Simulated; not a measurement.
# Energy and pressure of Sc$_{2}$Co against volume, without spin

Theory: DFT PBE, scalar-relativistic, plane waves, PAW.

```
Sc Co
1.0
    -3.25104    3.25104    2.86409
     3.25104   -3.25104    2.86409
     3.25104    3.25104   -2.86409
Sc Co
4 2
Direct
  0.67440 0.17440 0.84880
  0.17440 0.32560 0.50000
  0.32560 0.82560 0.15120
  0.82560 0.67440 0.50000
  0.25000 0.25000 0.00000
  0.75000 0.75000 0.00000
```

- plane-wave cutoff: 420 eV
- Γ-centred k-mesh: 8×8×8
- occupation rule: Gaussian smearing, 0.1 eV
- spin treatment: unpolarised

The cell is scaled evenly at fixed fractional positions, V₀ being the volume of the cell shown; start: no spin polarisation. Energies are extrapolated to zero smearing. A spin-polarised state can lie lower, at larger volumes above all.

| V/V₀ | E above lowest (meV/atom) | P (GPa) |
| --- | --- | --- |
| 1.000 | 0.0 | -6.4 |
| 1.057 | 57.3 | -9.5 |
| 1.132 | 163.1 | -12.5 |
| 1.226 | 326.5 | -14.8 |

Cost: 4 runs of about 1.1 core-minutes in all, on Intel Xeon (Skylake/Cascade Lake) (shared hosts).